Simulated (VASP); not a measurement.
A run of VASP 6.6.1 is set up as follows.

Contents of POSCAR:

```
GaP
1.0
    3.8417188800      0.0000000000      0.0000000000
   -1.9208594400      3.3270261500      0.0000000000
    0.0000000000      0.0000000000      6.3329327300
Ga P
2 2
Direct
    0.6666666700      0.3333333300      0.5000544900
    0.3333333300      0.6666666700      0.0000544900
    0.6666666700      0.3333333300      0.8739455100
    0.3333333300      0.6666666700      0.3739455100
```

The input INCAR.step1:

```
SYSTEM = GaP
PREC     = Accurate       ! precision mode
ENCUT    = 600            ! plane-wave cutoff, eV
EDIFF    = 1E-8           ! SCF threshold, eV
ISMEAR   = 0              ! smearing method
SIGMA    = 0.02           ! smearing width, eV
LREAL    = .False.        ! projectors in reciprocal space
LASPH    = .True.         ! aspherical terms in the spheres
NELM     = 80             ! most SCF steps
ALGO     = Normal         ! electronic algorithm
ISIF     = 3              ! what is computed and relaxed
LWAVE    = .False.        ! write WAVECAR
LCHARG   = .False.        ! write CHGCAR
GGA      = CA             ! functional
IBRION   = 2              ! ionic algorithm
NSW      = 40             ! ionic steps
EDIFFG   = -0.002         ! ionic threshold
```

File INCAR.step2:

```
SYSTEM = GaP
PREC     = Accurate       ! precision mode
ENCUT    = 600            ! plane-wave cutoff, eV
EDIFF    = 1E-8           ! SCF threshold, eV
ISMEAR   = 0              ! smearing method
SIGMA    = 0.02           ! smearing width, eV
LREAL    = .False.        ! projectors in reciprocal space
LASPH    = .True.         ! aspherical terms in the spheres
NELM     = 80             ! most SCF steps
ALGO     = Normal         ! electronic algorithm
ISIF     = 2              ! what is computed and relaxed
LWAVE    = .False.        ! write WAVECAR
LCHARG   = .False.        ! write CHGCAR
GGA      = CA             ! functional
IBRION   = 6              ! ionic algorithm
NFREE    = 2            
POTIM    = 0.015          ! step
NSW      = 1              ! ionic steps
```

The input KPOINTS:

```
Automatic mesh
0
Gamma
  9 9 4
  0 0 0
```

Potentials or basis: VASP PAW LDA potentials, release 64 (Ga_d, P).

Launch:

```bash
$ cat potpaw_LDA.64/Ga_d/POTCAR potpaw_LDA.64/P/POTCAR > POTCAR
$ cp INCAR.step1 INCAR
$ mpirun -np 1 vasp_std > vasp.out
$ cp CONTCAR POSCAR
$ cp INCAR.step2 INCAR
$ mpirun -np 1 vasp_std > vasp.out
```

Q: Predict the highest phonon frequency at Γ, LO-TO splitting left out.

A: 374 cm⁻¹.

Q: What does it give for the space group after relaxing (to 0.05 Å)?

A: P6_3mc (No. 186).

Q: Predict the relaxed volume.

A: 19.60 Å³/atom.

Step by step:
```tsv
step	energy change (eV)	largest force (eV/Å)	pressure (GPa)	volume (Å³)
1	0.0000	0.0078	-2.69	80.94
2	-0.0152	0.0189	1.63	77.03
3	-0.0220	0.0089	-0.01	78.39
4	-0.0220	0.0093	0.05	78.34
5	-0.0220	0.0013	-0.03	78.41
6	-0.0220	0.0026	0.00	78.40
7	-0.0220	0.0019	-0.02	78.40
8	-0.0220	0.0023	-0.02	78.40
9	-0.0220	0.0007	-0.01	78.39
```

Cost: the LDA phonon run behind this took 16 min (wall time) on one MPI rank of AMD EPYC 9R45 (Zen 5). The host was shared with other jobs.
